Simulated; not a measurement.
LuTe, DFT, PBEsol, PAW with the program's default frozen-core files, scalar-relativistic, run on 1 thread of Arm Neoverse V2 on a shared host.

The cell is the one relaxed in the Materials Project (mp-1254), not relaxed further here; entries there can be hypothetical.

Command: `dft run input.yaml --threads 1 --pin off --max-ram 2048MiB --backend cpu --events-out ev --progress --plain --runs-dir out`

```yaml
crystal:
  lattice:
    - [0.0, 3.0069086034, 3.0069086034]
    - [3.0069086034, 0.0, 3.0069086034]
    - [3.0069086034, 3.0069086034, 0.0]
  atoms:
    - { symbol: Lu, position: [0.0, 0.0, 0.0] }
    - { symbol: Te, position: [0.5, 0.5, 0.5] }
kpoints:
  mp_grid: { grid: [12, 12, 12] }
  band_path:
    path:
      - [0.0, 0.0, 0.0]
      - [0.5, 0.0, 0.5]
      - [0.625, 0.25, 0.625]
      - [0.375, 0.375, 0.75]
      - [0.0, 0.0, 0.0]
      - [0.5, 0.5, 0.5]
      - [0.5, 0.25, 0.75]
      - [0.5, 0.0, 0.5]
    npoints: 5
scf:
  occupations: { method: fermi_dirac, width: 0.08 }
hamiltonian:
  xc: pbesol
  pseudopotentials: { kind: paw }
output:
  forces: true
  stress: true
  eigenvalues: true
  efg: { contact_densities: true }
  write_density: true
  write_potential: true
  elf: true
  volumetric_format: npy
```

(1) How large is the problem that the program sets up?

(2) Estimate the wall time and the peak memory.

(3) And the same cell and mesh by all-electron LAPW, asked for forces, stress, eigenvalues and the same band path, on the same hardware?

## Answers

(1) 72 irreducible k-points, 1067 plane waves at Γ, 25 bands.

(2) 13 s of wall time for 9 SCF iterations, with a peak of 0.47 GiB. Times on shared machines scatter by tens of per cent.

(3) 25 s, peak memory 0.47 GiB.
